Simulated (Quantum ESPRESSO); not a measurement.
# Ir3Rh4 in Quantum ESPRESSO: further runs

The runs below take Ir3Rh4 through work function, with PBE.

Everything below comes from runs of Quantum ESPRESSO 7.5. Logs are shortened: lines on timing, memory, paths and dates and some standing lists are left out, and cuts for length are marked.

## Step 1: The slab as given

The cell holds a slab with vacuum, 7 atoms: a = 2.709 Å, b = 2.709 Å, c = 28.254 Å, α = 90.00°, β = 90.00°, γ = 120.00°.

## Step 2: Work function, PBE

File pw.in:

```
&CONTROL
  calculation = 'scf'
  prefix = 'pwscf'
  outdir = './tmp'
  pseudo_dir = './pseudo'
  tprnfor = .true.
  disk_io = 'low'
/
&SYSTEM
  ibrav = 0
  celldm(1) = 8
  nat = 7
  ntyp = 2
  ecutwfc = 53
  nbnd = 76
  occupations = 'smearing'
  smearing = 'fd'
  degauss = 0.00367493
/
&ELECTRONS
  conv_thr = 7d-09
  electron_maxstep = 150
  mixing_beta = 0.3
  mixing_mode = 'local-TF'
/
ATOMIC_SPECIES
Rh   102.9055 Rh.upf
Ir   192.2170 Ir.upf
CELL_PARAMETERS alat
  0.6398731169407  -0.0000000000000   0.0000000000000
 -0.3199365584619   0.5541463744645   0.0000000000000
  0.0000000000000   0.0000000000000   6.6740340062516
ATOMIC_POSITIONS crystal
Rh     0.3333333333    0.6666666667    0.2654493879
Ir     0.6666666667    0.3333333333    0.3436329253
Rh     0.0000000000    0.0000000000    0.4218164626
Ir     0.3333333333    0.6666666667    0.5000000000
Rh     0.6666666666    0.3333333333    0.5781835374
Ir     0.0000000000    0.0000000000    0.6563670747
Rh     0.3333333333    0.6666666666    0.7345506121
K_POINTS automatic
9 9 1 0 0 0
```

File pp_density.in:

```
&INPUTPP
  prefix = 'pwscf'
  outdir = './tmp'
  filplot = 'density.dat'
  plot_num = 0
/
&PLOT
  nfile = 1
  filepp(1) = 'density.dat'
  iflag = 3
  output_format = 6
  fileout = 'density.cube'
/
```

File pp_potential.in:

```
&INPUTPP
  prefix = 'pwscf'
  outdir = './tmp'
  filplot = 'potential.dat'
  plot_num = 11
/
&PLOT
  nfile = 1
  filepp(1) = 'potential.dat'
  iflag = 3
  output_format = 6
  fileout = 'potential.cube'
/
```

File pp_elf.in:

```
&INPUTPP
  prefix = 'pwscf'
  outdir = './tmp'
  filplot = 'elf.dat'
  plot_num = 8
/
&PLOT
  nfile = 1
  filepp(1) = 'elf.dat'
  iflag = 3
  output_format = 6
  fileout = 'elf.cube'
/
```

Potentials or basis: PseudoDojo 0.4.1 SR PBE standard.

Command:

```bash
$ OMP_NUM_THREADS=1 mpirun -n 2 pw.x -nk 2 -in pw.in > pw.out
$ OMP_NUM_THREADS=1 mpirun -n 1 pp.x -in pp_density.in > pp_density.out
$ OMP_NUM_THREADS=1 mpirun -n 1 pp.x -in pp_potential.in > pp_potential.out
$ OMP_NUM_THREADS=1 mpirun -n 1 pp.x -in pp_elf.in > pp_elf.out
```

pw.out:

```text
This program is part of the open-source Quantum ESPRESSO suite
     for quantum simulation of materials; please cite
[... 6 lines left out ...]
     using ibrav=0 with symmetry is DISCOURAGED, use correct ibrav instead

     K-points division:     npool     =       2
     Subspace diagonalization in iterative solution of the eigenvalue problem:
     a serial algorithm will be used

     G-vector sticks info
     --------------------
     sticks:   dense  smooth     PW     G-vecs:    dense   smooth      PW
     Sum         379     379    121                63133    63133   10985

     Using Slab Decomposition

     bravais-lattice index     =            0
     lattice parameter (alat)  =       8.0000  a.u.
     unit-cell volume          =    1211.6487 (a.u.)^3
     number of atoms/cell      =            7
     number of atomic types    =            2
     number of electrons       =       119.00
     number of Kohn-Sham states=           76
     kinetic-energy cutoff     =      53.0000  Ry
     charge density cutoff     =     212.0000  Ry
     scf convergence threshold =      7.0E-09
     mixing beta               =       0.3000
     number of iterations used =            8  local-TF  mixing
     Exchange-correlation= PBE
                           (   1   4   3   4   0   0   0)

     celldm(1)=   8.000000  celldm(2)=   0.000000  celldm(3)=   0.000000
     celldm(4)=   0.000000  celldm(5)=   0.000000  celldm(6)=   0.000000

     crystal axes: (cart. coord. in units of alat)
               a(1) = (   0.639873  -0.000000   0.000000 )
               a(2) = (  -0.319937   0.554146   0.000000 )
               a(3) = (   0.000000   0.000000   6.674034 )

     reciprocal axes: (cart. coord. in units 2 pi/alat)
               b(1) = (  1.562810  0.902289 -0.000000 )
               b(2) = (  0.000000  1.804577 -0.000000 )
               b(3) = ( -0.000000 -0.000000  0.149834 )

     PseudoPot. # 1 for Rh read from file:
     Rh.upf
     Pseudo is Norm-conserving + core correction, Zval = 17.0
     Generated using ONCVPSP code by D. R. Hamann
     Using radial grid of 1568 points,  6 beta functions with:
                l(1) =   0
                l(2) =   0
                l(3) =   1
                l(4) =   1
                l(5) =   2
                l(6) =   2

     PseudoPot. # 2 for Ir read from file:
     Ir.upf
     Pseudo is Norm-conserving + core correction, Zval = 17.0
     Generated using ONCVPSP code by D. R. Hamann
     Using radial grid of 1310 points,  8 beta functions with:
                l(1) =   0
                l(2) =   0
                l(3) =   1
                l(4) =   1
                l(5) =   2
                l(6) =   2
                l(7) =   3
                l(8) =   3

     atomic species   valence    mass     pseudopotential
     Rh               17.00   102.90550     Rh( 1.00)
     Ir               17.00   192.21700     Ir( 1.00)

     12 Sym. Ops., with inversion, found ( 6 have fractional translation)

   Cartesian axes

     site n.     atom                  positions (alat units)
         1        Rh     tau(   1) = (  -0.0000000   0.3694309   1.7716182  )
         2        Ir     tau(   2) = (   0.3199366   0.1847155   2.2934178  )
         3        Rh     tau(   3) = (   0.0000000   0.0000000   2.8152174  )
         4        Ir     tau(   4) = (  -0.0000000   0.3694309   3.3370170  )
         5        Rh     tau(   5) = (   0.3199366   0.1847155   3.8588166  )
         6        Ir     tau(   6) = (   0.0000000   0.0000000   4.3806162  )
         7        Rh     tau(   7) = (   0.0000000   0.3694309   4.9024158  )

     number of k points=    12  Fermi-Dirac smearing, width (Ry)=  0.0037
                       cart. coord. in units 2pi/alat
        k(    1) = (   0.0000000   0.0000000   0.0000000), wk =   0.0246914
        k(    2) = (   0.0000000   0.2005086   0.0000000), wk =   0.1481481
        k(    3) = (   0.0000000   0.4010172   0.0000000), wk =   0.1481481
        k(    4) = (   0.0000000   0.6015258   0.0000000), wk =   0.1481481
        k(    5) = (   0.0000000   0.8020344   0.0000000), wk =   0.1481481
        k(    6) = (   0.1736455   0.3007629   0.0000000), wk =   0.1481481
        k(    7) = (   0.1736455   0.5012715   0.0000000), wk =   0.2962963
        k(    8) = (   0.1736455   0.7017801   0.0000000), wk =   0.2962963
        k(    9) = (   0.1736455   0.9022887   0.0000000), wk =   0.1481481
        k(   10) = (   0.3472911   0.6015258   0.0000000), wk =   0.1481481
        k(   11) = (   0.3472911   0.8020344   0.0000000), wk =   0.2962963
        k(   12) = (   0.5209366   0.9022887   0.0000000), wk =   0.0493827

     Dense  grid:    63133 G-vectors     FFT dimensions: (  24,  24, 250)

     Initial potential from superposition of free atoms

     starting charge     118.9970, renormalised to     119.0000

     negative rho (up, down):  2.041E-04 0.000E+00
     Starting wfcs are   70 randomized atomic wfcs +    6 random wfcs

     Self-consistent Calculation

     iteration #  1     ecut=    53.00 Ry     beta= 0.30
     Davidson diagonalization with overlap
     ethr =  1.00E-02,  avg # of iterations =  6.6

     negative rho (up, down):  3.326E-06 0.000E+00

     total energy              =   -1628.79364123 Ry
     estimated scf accuracy    <       3.16098761 Ry

     iteration #  2     ecut=    53.00 Ry     beta= 0.30
     Davidson diagonalization with overlap
     ethr =  2.66E-03,  avg # of iterations =  1.0

     total energy              =   -1628.80193150 Ry
     estimated scf accuracy    <       0.40509219 Ry

     iteration #  3     ecut=    53.00 Ry     beta= 0.30
     Davidson diagonalization with overlap
     ethr =  3.40E-04,  avg # of iterations =  1.6

     total energy              =   -1628.80760139 Ry
     estimated scf accuracy    <       0.11464037 Ry

     iteration #  4     ecut=    53.00 Ry     beta= 0.30
     Davidson diagonalization with overlap
     ethr =  9.63E-05,  avg # of iterations =  3.4

     total energy              =   -1628.79605256 Ry
     estimated scf accuracy    <       0.05937311 Ry
[... 87 lines left out ...]
     total energy              =   -1628.79977413 Ry
     estimated scf accuracy    <       0.00000044 Ry

     iteration # 16     ecut=    53.00 Ry     beta= 0.30
     Davidson diagonalization with overlap
     ethr =  3.66E-10,  avg # of iterations =  6.3

     total energy              =   -1628.79977524 Ry
     estimated scf accuracy    <       0.00000016 Ry

     iteration # 17     ecut=    53.00 Ry     beta= 0.30
     Davidson diagonalization with overlap
     ethr =  1.39E-10,  avg # of iterations =  2.2

     total energy              =   -1628.79977531 Ry
     estimated scf accuracy    <       0.00000001 Ry

     iteration # 18     ecut=    53.00 Ry     beta= 0.30
     Davidson diagonalization with overlap
     ethr =  9.39E-12,  avg # of iterations =  2.2

     End of self-consistent calculation

          k = 0.0000 0.0000 0.0000 (  7809 PWs)   bands (ev):

   -82.0869 -82.0868 -81.9884 -68.2443 -68.2407 -67.6974 -67.6965 -38.8800
   -38.8765 -38.7848 -38.5731 -38.5731 -38.5730 -38.5730 -38.4812 -38.4812
   -36.2339 -36.2040 -35.8393 -35.8393 -35.8385 -35.8385 -35.5367 -35.5351
   -35.3699 -35.3699 -35.3696 -35.3696   1.1772   1.5793   2.0397   4.0354
     4.2158   4.8472   4.8987   7.1070   7.1390   7.1837   7.1837   7.3087
     7.3087   7.3773   7.4950   7.4950   7.5717   7.5717   7.6588   7.7874
     7.7874   8.3085   8.3085   8.3145   8.3145   8.3230   9.5366   9.5964
     9.5964   9.6392   9.6392   9.9310   9.9310  10.1085  10.1085  10.6993
    10.6993  11.0299  11.1593  11.1593  11.3036  11.4509  11.4509  15.4611
    15.8578  16.9052  18.4322  19.4604

          k = 0.0000 0.2005 0.0000 (  7811 PWs)   bands (ev):

   -82.0816 -82.0815 -81.9831 -68.2340 -68.2336 -67.6892 -67.6872 -38.8677
   -38.8654 -38.7741 -38.6470 -38.6468 -38.5906 -38.5906 -38.5554 -38.4988
   -36.2248 -36.1973 -35.9011 -35.9001 -35.8541 -35.8531 -35.5279 -35.5264
   -35.4320 -35.4315 -35.3846 -35.3843   1.6512   2.0500   2.5105   4.3999
     4.5696   5.1813   5.2479   6.6181   6.7529   6.8189   7.1219   7.1949
     7.2737   7.4775   7.5097   7.6394   7.6581   7.7716   7.8076   7.8732
     7.9785   8.0457   8.2004   8.2285   8.5479   8.5943   8.6055   9.2055
     9.2366   9.5031   9.6184   9.6521   9.8455   9.9803  10.1235  10.3747
    10.7296  10.8608  11.1921  11.4850  11.8584  12.8162  13.4403  15.8072
    16.2245  17.2253  18.7454  19.4767

          k = 0.0000 0.4010 0.0000 (  7874 PWs)   bands (ev):

   -82.0686 -82.0685 -81.9700 -68.2200 -68.2169 -67.6738 -67.6717 -38.8390
   -38.8379 -38.8316 -38.8314 -38.7466 -38.7404 -38.6352 -38.6351 -38.5434
   -36.2038 -36.1881 -36.0584 -36.0540 -35.8921 -35.8918 -35.5889 -35.5878
   -35.5102 -35.5090 -35.4229 -35.4228   2.8359   3.1719   3.5533   4.9613
     5.2196   5.5118   5.6412   5.9999   6.1296   6.4227   6.5039   6.6657
     6.7316   7.2810   7.6077   7.7776   7.8499   7.8882   7.9999   8.1946
     8.2382   8.5482   8.5653   8.6450   8.7013   8.7982   8.9785   8.9934
     9.2943   9.3393   9.5300   9.7701   9.9220  10.0625  10.2696  10.7636
    10.9671  11.2373  11.5539  11.9028  13.2949  14.5929  15.6005  16.8118
    17.3372  18.0822  19.5711  19.8344
[... 94 lines left out ...]
   -82.0393 -82.0392 -81.9407 -68.1782 -68.1746 -67.6308 -67.6304 -39.0940
   -39.0939 -39.0037 -38.8699 -38.8698 -38.7805 -38.7753 -38.7737 -38.6836
   -36.2814 -36.2735 -36.1614 -36.1561 -36.0919 -36.0888 -35.8111 -35.8105
   -35.6225 -35.6221 -35.4663 -35.4661   4.6664   4.8165   5.0198   5.1126
     5.3885   5.4343   5.5792   5.6257   5.9894   6.2257   6.3493   6.4943
     6.6280   6.9120   7.1861   7.4574   7.6166   7.9308   8.1335   8.2984
     8.5073   8.8271   8.9453   9.0312   9.3338   9.6619   9.9122  10.0609
    10.3247  10.6170  10.9246  11.1953  11.4024  11.6399  11.7365  14.7489
    14.9783  15.4146  15.9615  16.8540  17.4438  17.8940  18.2002  18.5663
    19.1764  19.7375  20.2864  20.4326

          k = 0.5209 0.9023 0.0000 (  7962 PWs)   bands (ev):

   -82.0367 -82.0367 -81.9381 -68.1740 -68.1740 -67.6298 -67.6265 -39.0051
   -39.0051 -39.0044 -39.0042 -38.9141 -38.9141 -38.7697 -38.7697 -38.6780
   -36.2108 -36.2038 -36.2038 -36.1961 -36.1561 -36.1561 -35.7370 -35.7370
   -35.7353 -35.7353 -35.4640 -35.4626   5.2272   5.2272   5.2440   5.5432
     5.5863   5.5863   5.9814   5.9814   6.0481   6.0881   6.0881   6.3337
     6.3341   6.9658   6.9658   7.4756   7.6702   7.6702   8.3589   8.3589
     8.3645   8.3645   9.1761   9.2569   9.2605   9.2605   9.6405   9.6405
    10.6099  10.7261  10.8846  10.8846  11.2834  11.2834  11.2845  16.3518
    16.4136  16.4136  17.5985  17.7620  17.7620  18.1180  18.1180  18.8489
    19.6123  19.6204  19.6205  20.1834

     the Fermi energy is    10.7615 ev

!    total energy              =   -1628.79977535 Ry
     estimated scf accuracy    <          3.8E-09 Ry
     smearing contrib. (-TS)   =      -0.00562818 Ry
     internal energy E=F+TS    =   -1628.79414717 Ry

     The total energy is F=E-TS. E is the sum of the following terms:
     one-electron contribution =  -14848.07475772 Ry
     hartree contribution      =    7455.22739614 Ry
     xc contribution           =    -282.28707551 Ry
     ewald contribution        =    6046.34028992 Ry

     convergence has been achieved in  18 iterations

     Forces acting on atoms (cartesian axes, Ry/au):

     atom    1 type  1   force =    -0.00000000   -0.00000000    0.01022305
     atom    2 type  2   force =     0.00000000    0.00000000   -0.01312781
     atom    3 type  1   force =     0.00000000    0.00000000   -0.00862792
     atom    4 type  2   force =     0.00000000   -0.00000000    0.00000000
     atom    5 type  1   force =     0.00000000    0.00000000    0.00862792
     atom    6 type  2   force =    -0.00000000   -0.00000000    0.01312781
     atom    7 type  1   force =     0.00000000    0.00000000   -0.01022305

     Total force =     0.026506     Total SCF correction =     0.000239

=------------------------------------------------------------------------------=
   JOB DONE.
=------------------------------------------------------------------------------=
```

Wall time 4.4 min (2 MPI ranks of Intel Xeon at 2.50GHz (Skylake/Cascade Lake), shared host); peak memory 0.44 GiB.

The run converged, but some of its settings lie outside the range that counts as converged, so its numbers aren't taken as properties of the slab.

Results:

```yaml
Free_energy: -22160.9499 eV
Largest_force: 0.338 eV/Å
Band_gap_on_the_k_mesh: none (metal or under the smearing width)
Work_function_of_the_upper_face: 5.02 eV
Work_function_of_the_lower_face: 5.02 eV
```

Caveat: the cutoff lies well under what these potentials need, so the values aren't converged.

[end of part 1 of 2]
